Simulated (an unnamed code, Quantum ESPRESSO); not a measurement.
**PdCu3 and the pressure, program beside program**

The cell as given:

```
Pd Cu
1.0
     3.69000    0.00000    0.00000
     0.00000    3.69000    0.00000
     0.00000    0.00000    3.69000
Pd Cu
1 3
Direct
  0.00000 0.00000 0.00000
  0.50000 0.50000 0.00000
  0.50000 0.00000 0.50000
  0.00000 0.50000 0.50000
```

Kept alike: task relaxation of cell and atoms; functional PBEsol; k mesh 7 × 7 × 7; occupations fermi-dirac, width 0.05 eV; no spin polarisation. The mesh is that of the run's cell of 4 atoms. No spin-orbit coupling.

- A: unnamed code, all-electron LAPW, scalar-relativistic
- B: Quantum ESPRESSO, GBRV 1.5 PBEsol, cutoff 871 eV

| pressure (GPa) | A: volume (Å³/atom) | B: volume (Å³/atom) |
| --- | --- | --- |
| 0 | 12.212 | 12.240 |
| 5 | 11.894 | 11.919 |
| 10 | 11.619 | 11.642 |
| 20 | 11.162 | 11.181 |
| 30 | 10.791 | 10.809 |

Values hold for each row's relaxed cell, which stops near the pressure aimed at. The runs follow the start's structure, whether or not it is the stable one at these pressures.

How large is the effect of the pressure, and do the programs agree on it?

From 0 to 30 GPa the volume moves by -1.421 in A, -1.431 in B (Å³/atom). Row by row the programs differ by 0.018 to 0.028, and over this span the shifts, as printed, agree within about 1 %.

Wall times with 4 atoms in the input: PBEsol cell relaxation in the unnamed code (5 runs), 31 to 35 s each on 2 threads. They ran on Arm Neoverse V2. The hosts were shared, so the times are rough. The unnamed code was a development build. Quantum ESPRESSO was version 7.5.
